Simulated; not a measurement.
**Al₃Cu: a phonon run with cutoff 100 eV**

The calculation used DFT PBEsol, scalar-relativistic, plane waves, PAW.

Launched with:
```bash
dft run input.yaml --threads 1 --pin off --max-ram 3072MiB --backend cpu --events-out ev --progress --plain --runs-dir out
```

Input (bare energies are in eV):
```yaml
crystal:
  lattice:
    - [2.7859707299, 0.0, 0.0]
    - [0.0, 2.7859707299, 0.0]
    - [0.0, 0.0, 7.5697807158]
  atoms:
    - { symbol: Al, position: [0.0, 0.0, 0.5] }
    - { symbol: Al, position: [0.5, 0.5, 0.2213906884] }
    - { symbol: Al, position: [0.5, 0.5, 0.7786093116] }
    - { symbol: Cu, position: [0.0, 0.0, 0.0] }
basis:
  ecutwfc: 100
kpoints:
  mp_grid: { grid: [16, 16, 6] }
hamiltonian:
  xc: pbesol
scf:
  occupations: { method: fermi_dirac, width: 0.15 }
  max_iter: 100
output:
  eigenvalues: true
phonons:
  method: dfpt
```

From the output:
```
--- Phonons (Γ-DFPT): 6 representative perturbations + reference, on 324 of 1536 k-points (Σ response iterations 34) ---
  k mesh reduced under 4 symmetry operations, with k and −k counted as one. Each operation leaves every solved displacement unchanged or reverses it
  ASR residual: 5.990e-1 → 0.000e0 eV/Å²; symmetrization residual: 1.755e-5 eV/Å²
  ASR residual per site (eV/Å²): 1.52e-2 1.76e-2 1.76e-2 5.99e-1
  Γ frequencies (cm⁻¹): -275.55 -194.55 -194.55 -127.76 -127.76 -83.03 0.00 0.00 0.00 182.96 182.96 273.81
  non-analytic LO–TO correction: not included (Born effective charges unavailable; polar crystals: no LO–TO splitting at Γ)
```

It took 45 s on 1 thread of Arm Neoverse V1, with other jobs on the host, peak memory 0.4 GiB.

Beside the reference run (Plane waves to 420 eV; Γ-centred k mesh 16×16×6; Fermi-Dirac smearing of 0.15 eV. No spin polarisation. Phonons by linear response, acoustic sum rule imposed.), the optical modes at Γ (cm⁻¹, by rank, not all listed, no LO field; i marks imaginary):
```json
{"setting": "reference run", "mode 1": "97", "mode 2": "97", "mode 8": "251", "mode 9": "295"}
{"setting": "cutoff 100 eV", "mode 1": "276i", "mode 2": "195i", "mode 8": "183", "mode 9": "274"}
```

In a metal, frequencies and elastic constants depend on the k mesh and the smearing, soft modes and shear constants most.